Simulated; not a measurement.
Crystal: Zr2Cu.

```
Zr Cu
1.0
    -1.61084    1.61084    5.58908
     1.61084   -1.61084    5.58908
     1.61084    1.61084   -5.58908
Zr Cu
2 1
Direct
  0.65373 0.65373 0.00000
  0.34627 0.34627 0.00000
  0.00000 0.00000 0.00000
```

The cell comes from a database or a generator and needn't be the stable form of this composition.

```yaml
Program: an electronic-structure code
Task: single point
Functional: PBE
Potentials_or_basis: built-in PAW
Cutoff: "420 eV (not typed: the program's choice for these potentials)"
k_mesh: 12 × 12 × 12
Occupations: fermi-dirac, width 0.05 eV
Spin: no spin polarisation
```

On this cell: pressure 0.8 GPa; largest force 0.063 eV/Å; band gap on the k mesh none (metal or under the smearing width).

The same run follows on a disturbed copy (atoms moved at random, drawn with an rms of 0.05 Å):

```
Zr Cu
1.0
    -1.61084    1.61084    5.58908
     1.61084   -1.61084    5.58908
     1.61084    1.61084   -5.58908
Zr Cu
2 1
Cartesian
  0.0265 -0.0285 7.3580
  0.0179 0.0365 3.8384
  0.0137 0.0000 0.0247
```

What changes?

The energy (extrapolated to zero smearing) moves by +9.9 meV/atom; pressure 1.3 GPa; largest force 0.660 eV/Å; band gap on the k mesh none (metal or under the smearing width).

Forces on the atoms (eV/Å):
```
Zr  -0.054  0.290 -0.546
Zr   0.025 -0.299  0.588
Cu   0.029  0.009 -0.042
```

Stress tensor (GPa, compression positive):
```
 1.19 -0.01  0.08
-0.01  1.20 -0.60
 0.08 -0.60  1.56
```

Timing: of two timed runs behind this (PBE single point; inputs of 3 atoms), the shorter took 6.6 s of wall time and the longer 92 s, on 2 threads of Arm Neoverse V1. Launch command: `dft run input.yaml --threads 2 --pin off --max-ram 5120MiB --backend cpu --events-out ev --progress --plain --runs-dir out`. The hosts were shared, so the times are rough. The program was a development build.
